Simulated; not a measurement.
Runs of the program on MgTe. It takes space group Fm-3m (No. 225, cubic). Conventional cell: a = 5.945 Å, b = 5.945 Å, c = 5.945 Å, α = 90.00°, β = 90.00°, γ = 90.00°. Te (site symmetry m-3m) is surrounded by 6 Mg at 2.97 Å. Around Mg (site symmetry m-3m) lie 6 Te at 2.97 Å. The cell comes from a database or a generator and needn't be the stable form of this composition.

```csv
task,level,cell,k mesh,smearing,atoms under strain,gap on the mesh (eV),pressure (GPa),relaxed volume (Å³/atom)
single point,PBE,as given,8 × 8 × 8,gaussian 0.03 eV,-,0.46,0.7,-
relaxation of cell and atoms,BLYP+D4,relaxed,8 × 8 × 8,fermi-dirac 0.05 eV,-,(a),0.0,25.73
phonons,PBE,as given,6 × 6 × 6,fixed,-,0.45,-,-
phonons,LDA,as given,6 × 6 × 6,fixed,-,0.36,-,-
Born charges and dielectric tensor,LDA,as given,8 × 8 × 8,fixed,-,0.36,-,-
single point,PBE,as given,8 × 8 × 8,gaussian 0.029 eV,-,0.46,0.7,-
relaxation of cell and atoms,BLYP+D3(BJ),relaxed,8 × 8 × 8,fermi-dirac 0.05 eV,-,0.56,0.0,(b)
elastic constants,LDA,as given,6 × 6 × 6,fixed,relaxed,0.36,-2.4,-
```

Alike in all rows: potentials or basis built-in PAW; no spin polarisation; cutoff (eV) 420.

Problem. Estimate the missing entries.

Solution. (a) 0.53; (b) 24.83.

Caveats: spin-orbit coupling is left out, which moves the levels of the heavy elements; the PAW data sets come from PBE, with cores solved anew for the run's functional, which leaves a small shift of forces and pressure (some runs); the plane-wave basis is chosen anew once the cell has moved, so the energies of steps on either side of that aren't comparable (some runs); the gap is small at this level, which inflates the dielectric constant (some runs).

A k mesh can miss the band edges, and the runs leave out spin-orbit coupling on Te.

Timing: 8 timed runs behind this needed 0.94 to 24 s of wall time each (median 4.4 s), on 2 threads of Arm Neoverse V1. For example: PBE single point (2 runs, 2 atoms), 0.94 to 1.4 s each; BLYP+D4 cell relaxation (2 atoms), 3.9 s; LDA elastic-constant run (2 atoms), 4.3 s; BLYP+D3(BJ) cell relaxation (2 atoms), 4.5 s; LDA phonon run, 17 s; PBE phonon run, 18 s. Each time covers all that its run computed. The hosts were shared, so the times are rough. The program was a development build.
